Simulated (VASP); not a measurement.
# LiPd (P-6m2) in VASP: a series of runs, part 2 of 2

VASP 6.6.1. The steps go on from the part before.

## Step 3: Relaxation of cell and atoms, PBEsol

This run uses another cell than the first one, of 13.70 Å³/atom.

Input file INCAR:

```
SYSTEM = LiPd
PREC = Accurate ; ENCUT = 600
EDIFF = 1E-7 ; ISMEAR = 0
SIGMA = 0.1 ; LREAL = .FALSE.
LASPH = .TRUE. ; NELM = 100
ALGO = Normal ; ISIF = 3
LWAVE = .FALSE. ; LCHARG = .FALSE.
GGA = PS ; IBRION = 2
NSW = 100 ; EDIFFG = -0.005
```

Input file KPOINTS:

```
Automatic mesh
0
G
  12 12 8
  0 0 0
```

Input file POSCAR:

```
LiPd
1.0
    2.7673000000      0.0000000000      0.0000000000
   -1.3836500000      2.3965520999      0.0000000000
    0.0000000000      0.0000000000      4.1306000000
Li Pd
1 1
Direct
    0.0000000000      0.0000000000      0.0000000000
    0.3333333333      0.6666666667      0.5000000000
```

Potentials or basis: VASP PAW PBE potentials, release 64 (Li_sv, Pd).

Started as:

```sh
> cat potpaw_PBE.64/Li_sv/POTCAR potpaw_PBE.64/Pd/POTCAR > POTCAR
> mpirun -np 1 vasp_std > vasp.out
```

OUTCAR:

```text
SYSTEM = LiPd
   PREC = Accurate
   ENCUT = 600
   EDIFF = 1E-7
   ISMEAR = 0
   LREAL = .FALSE.
   LASPH = .TRUE.
   NELM = 100
   ISIF = 3
   GGA = PS
   IBRION = 2
   NSW = 100
   EDIFFG = -0.005

 ion  position               nearest neighbor table
   1  0.000  0.000  0.000-   2 2.61   2 2.61   2 2.61   2 2.61   2 2.61   2 2.61
   2  0.333  0.667  0.500-   1 2.61   1 2.61   1 2.61   1 2.61   1 2.61   1 2.61

  LATTYP: Found a hexagonal cell.
 ALAT       =     2.7673000000
 C/A-ratio  =     1.4926462617

  Lattice vectors:

 A1 = (   2.7673000000,   0.0000000000,   0.0000000000)
 A2 = (  -1.3836500000,   2.3965520999,   0.0000000000)
 A3 = (   0.0000000000,   0.0000000000,   4.1306000000)

Analysis of symmetry for initial positions (statically):
=====================================================================
 Subroutine PRICEL returns:
 Original cell was already a primitive cell.

 Routine SETGRP: Setting up the symmetry group for a
 hexagonal supercell.

 Subroutine GETGRP returns: Found 12 space group operations
 (whereof 12 operations were pure point group operations)
 out of a pool of 24 trial point group operations.

The static configuration has the point symmetry D_3h.

Analysis of symmetry for dynamics (positions and initial velocities):
=====================================================================
 Subroutine PRICEL returns:
 Original cell was already a primitive cell.

 Routine SETGRP: Setting up the symmetry group for a
 hexagonal supercell.

 Subroutine GETGRP returns: Found 12 space group operations
 (whereof 12 operations were pure point group operations)
 out of a pool of 24 trial point group operations.

The dynamic configuration has the point symmetry D_3h.

 Subroutine INISYM returns: Found 12 space group operations
 (whereof 12 operations are pure point group operations),
 and found     1 'primitive' translations

----------------------------------------------------------------------------------------

                                     Primitive cell

  volume of cell :      27.3941

  direct lattice vectors                    reciprocal lattice vectors
     2.767300000  0.000000000  0.000000000     0.361363061  0.208633061  0.000000000
    -1.383650000  2.396552100  0.000000000     0.000000000  0.417266122  0.000000000
     0.000000000  0.000000000  4.130600000     0.000000000  0.000000000  0.242095579

  length of vectors
     2.767300000  2.767300000  4.130600000     0.417266122  0.417266122  0.242095579

  position of ions in fractional coordinates (direct lattice)
     0.000000000  0.000000000  0.000000000
     0.333333333  0.666666667  0.500000000

  ion indices of the primitive-cell ions
   primitive index   ion index
                 1           1
                 2           2

----------------------------------------------------------------------------------------

 KPOINTS: Automatic mesh

Automatic generation of k-mesh.
 Grid dimensions read from file:
 generate k-points for:   12   12    8

 Generating k-lattice:

  Cartesian coordinates                     Fractional coordinates (reciprocal lattice)
     0.030113588  0.017386088  0.000000000     0.083333333  0.000000000  0.000000000
     0.000000000  0.034772177  0.000000000     0.000000000  0.083333333  0.000000000
[... 50 lines left out ...]
   ISTART =      0    job   : 0-new  1-cont  2-samecut
   ICHARG =      2    charge: 1-file 2-atom 10-const
   ISPIN  =      1    spin polarized calculation?
   LNONCOLLINEAR =      F non collinear calculations
   LSORBIT =      F    spin-orbit coupling
   LASPH  =      T    aspherical Exc in radial PAW
   ENCUT  =  600.0 eV  44.10 Ry    6.64 a.u.   5.53  5.53  8.25*2*pi/ulx,y,z
   NELM   =    100;   NELMIN=  2; NELMDL= -5     # of ELM steps
   EDIFF  = 0.1E-06   stopping-criterion for ELM
   LREAL  =      F    real-space projection
   EDIFFG = -.5E-02   stopping-criterion for IOM
   NSW    =    100    number of steps for IOM
   IBRION =      2    ionic relax: 0-MD 1-quasi-New 2-CG
   NFREE  =      1    steps in history (QN), initial steepest desc. (CG)
   ISIF   =      3    stress and relaxation
   ISYM   =      2    0-nonsym 1-usesym 2-fastsym
   POTIM  = 0.5000    time-step for ionic-motion
   TEBEG  =    0.0;   TEEND  =   0.0 temperature during run
   PSTRESS=    0.0 pullay stress
   NELECT =      13.0000    total number of electrons
   NUPDOWN=      -1.0000    fix difference up-down
   EMIN   =  10.00;   EMAX   =-10.00  energy-range for DOS
   EFERMI =   0.00;   METHOD = LEGACY
   ISMEAR =     0;   SIGMA  =   0.10  broadening in eV -4-tet -1-fermi 0-gaus
   EFERMI_NEDOS =   21; number of points for ismear=-14 and -15
   IALGO  =     38    algorithm
   IMIX   =      4    mixing-type and parameters
     AMIX     =   0.40;   BMIX     =  1.00
     AMIX_MAG =   1.60;   BMIX_MAG =  1.00
  volume/ion in A,a.u.               =      13.70        92.43
  Fermi-wavevector in a.u.,A,eV,Ry     =   1.276940  2.413067 22.185334  1.630576
  Thomas-Fermi vector in A             =   2.409568
   LORBIT       =      0    0 simple, 1 ext, 2 COOP (PROOUT), +10 PAW based schemes
   GGA     = PS    functional components
   LHFCALC =     F    Hartree Fock is set to
   AEXX    =    0.0000 exact exchange contribution
   IVDW    =     0    specifies the selected vdW correction
   LEPSILON=     F    determine dielectric tensor
   LRPA    =     F    only Hartree local field effects (RPA)
 conjugate gradient relaxation of ions
 non-spin polarized calculation
 Gauss-broadening in eV      SIGMA  =   0.10
  energy-cutoff  :      600.00
  volume of cell :       27.39
 maximum number of plane-waves:       946
 NGX is ok and might be reduce to    24
   NGX = 11   NGY = 11   NGZ = 17

--------------------------------------- Ionic step        1  -------------------------------------------

 number of electron      13.0000004 magnetization

 Free energy of the ion-electron system (eV)
  ---------------------------------------------------
  ext. energy  EPLUGINS =         0.00000000
  ---------------------------------------------------
  free energy    TOTEN  =        -8.72654907 eV

  energy without entropy =       -8.72330149  energy(sigma->0) =       -8.72492528

------------------------ aborting loop because EDIFF is reached ----------------------------------------

  FORCE on cell =-STRESS in cart. coord.  units (eV):
  Direction    XX          YY          ZZ          XY          YZ          ZX
  --------------------------------------------------------------------------------------
  -------------------------------------------------------------------------------------
  Total       -0.4603564     -0.4603564     -0.0052813     -0.0000000      0.0000000      0.0000000
  in kB      -26.9245555    -26.9245555     -0.3088837     -0.0000000      0.0000000      0.0000000
  external PRESSURE =     -18.0526649 kB  Pullay stress =       0.0000000 kB
[... 167 lines left out ...]
--------------------------------------- Ionic step        6  -------------------------------------------

 number of electron      13.0000003 magnetization

 Free energy of the ion-electron system (eV)
  ---------------------------------------------------
  ext. energy  EPLUGINS =         0.00000000
  ---------------------------------------------------
  free energy    TOTEN  =        -8.73176722 eV

  energy without entropy =       -8.72857931  energy(sigma->0) =       -8.73017326

 E-fermi :   6.3853     XC(G=0): -11.0877

 val. band max:        6.3392916838   @ k =   0.1667   0.0833   0.5000
 cond. band min:       6.3867609595   @ k =   0.1667  -0.0000   0.3750
 fundamental gap:      0.0474692757
 Fermi energy:         6.3852828773

 k-point     1 :       0.0000    0.0000    0.0000
  band No.  band energies     occupation
      1     -38.6125      2.00000
      2       0.1901      2.00000
      3       2.2743      2.00000
      4       3.6152      2.00000
      5       3.6152      2.00000
      6       5.2316      2.00000
      7       5.2316      2.00000
      8       7.3201      0.00000
      9      13.8681      0.00000
     10      23.1032      0.00000
[... 287 lines left out ...]
 k-point    24 :       0.3333    0.0000    0.1250
  band No.  band energies     occupation
      1     -38.5774      2.00000
      2       1.7063      2.00000
      3       2.7244      2.00000
      4       3.1852      2.00000
      5       4.6960      2.00000
      6       4.8317      2.00000
      7       5.5197      2.00000
      8      10.6463      0.00000
      9      13.7220      0.00000
     10      16.4467      0.00000

 [... further k-points ...]

------------------------ aborting loop because EDIFF is reached ----------------------------------------

  FORCE on cell =-STRESS in cart. coord.  units (eV):
  Direction    XX          YY          ZZ          XY          YZ          ZX
  --------------------------------------------------------------------------------------
  -------------------------------------------------------------------------------------
  Total        0.0000560      0.0000560      0.0011440      0.0000000      0.0000000     -0.0000000
  in kB        0.0033262      0.0033262      0.0679910      0.0000000      0.0000000     -0.0000000
  external PRESSURE =       0.0248811 kB  Pullay stress =       0.0000000 kB
[... 17 lines left out ...]
  FREE ENERGIE OF THE ION-ELECTRON SYSTEM (eV)
  ---------------------------------------------------
  free  energy   TOTEN  =        -8.7317672206 eV

  energy  without entropy=       -8.7285793091  energy(sigma->0) =       -8.73017326

 reached required accuracy - stopping structural energy minimisation
```

OSZICAR:

```text
N       E                     dE             d eps       ncg     rms          rms(c)
DAV:   1     0.560931551439E+02    0.56093E+02   -0.64101E+03  1900   0.137E+03
DAV:   2    -0.760679847440E+01   -0.63700E+02   -0.60483E+02  1992   0.239E+02
[... 48 lines left out ...]
   5 F= -.87317618E+01 E0= -.87301728E+01  d E =-.435537E-03
       N       E                     dE             d eps       ncg     rms          rms(c)
DAV:   1    -0.873188066737E+01   -0.11890E-03   -0.25870E-03  1990   0.526E-01    0.690E-02
DAV:   2    -0.873180052728E+01    0.80140E-04   -0.11715E-03  2006   0.266E-01    0.428E-02
DAV:   3    -0.873176973234E+01    0.30795E-04   -0.15154E-04  2020   0.105E-01    0.111E-02
DAV:   4    -0.873176713857E+01    0.25938E-05   -0.78398E-06  2038   0.251E-02    0.265E-03
DAV:   5    -0.873176722060E+01   -0.82032E-07   -0.33107E-07  2130   0.621E-03
   6 F= -.87317672E+01 E0= -.87301733E+01  d E =-.440939E-03
```

CONTCAR:

```text
LiPd
   1.00000000000000
     2.7364480082129004   -0.0000000000000000    0.0000000000000000
    -1.3682240041064502    2.3698334912547780   -0.0000000000000000
    -0.0000000000000000    0.0000000000000000    4.1568408775360650
  Li              Pd
     1     1
Direct
     0.0000000000000000    0.0000000000000000    0.0000000000000000
     0.3333333332999970    0.6666666667000030    0.5000000000000000

  0.00000000E+00  0.00000000E+00  0.00000000E+00
  0.00000000E+00  0.00000000E+00  0.00000000E+00
```

Wall time 2 min (1 thread of Intel Xeon 8259CL, shared host); peak memory 0.19 GiB.

Results:

```
Free energy                           : -8.7318 eV
Relaxed volume                        : 13.48 Å³/atom
Relaxed cell                          : a = 2.736 Å, b = 2.736 Å, c = 4.157 Å, α = 90.00°, β = 90.00°, γ = 120.00°
Space group after relaxing (to 0.1 Å) : P-6m2 (No. 187)
Energy gained by relaxing             : 2.6 meV/atom
Ionic steps                           : 6
Pressure after relaxing               : 0.0 GPa
Band gap on the k mesh                : zero (an odd number of electrons rules out a gap without spin polarisation)
```

The path:
| step | energy change (eV) | largest force (eV/Å) | pressure (GPa) | volume (Å³) |
| --- | --- | --- | --- | --- |
| 1 | 0.0000 | 0.0000 | -1.81 | 27.39 |
| 2 | -0.0047 | 0.0000 | 0.47 | 26.79 |
| 3 | -0.0048 | 0.0000 | 0.27 | 26.84 |
| 4 | -0.0051 | 0.0000 | 0.13 | 26.90 |
| 5 | -0.0052 | 0.0000 | 0.03 | 26.94 |
| 6 | -0.0052 | 0.0000 | 0.00 | 26.96 |

Final structure:
```cif
data_structure
_symmetry_space_group_name_H-M 'P 1'
_symmetry_Int_Tables_number 1
_cell_length_a 2.7364
_cell_length_b 2.7364
_cell_length_c 4.1568
_cell_angle_alpha 90.000
_cell_angle_beta 90.000
_cell_angle_gamma 120.000
_cell_volume 26.96
loop_
_atom_site_label
_atom_site_type_symbol
_atom_site_fract_x
_atom_site_fract_y
_atom_site_fract_z
_atom_site_occupancy
Li1 Li 0.00000 0.00000 0.00000 1
Pd1 Pd 0.33333 0.66667 0.50000 1
```

Caveat: the cutoff is under 1.25 times the usual one of these potentials, so pressure, stress and relaxed cells hold a basis-set (Pulay) error; the PAW data sets were made with another functional, which shifts forces and pressure a little.

The gap in the log of VASP goes by the Fermi energy; the results here count the filled bands.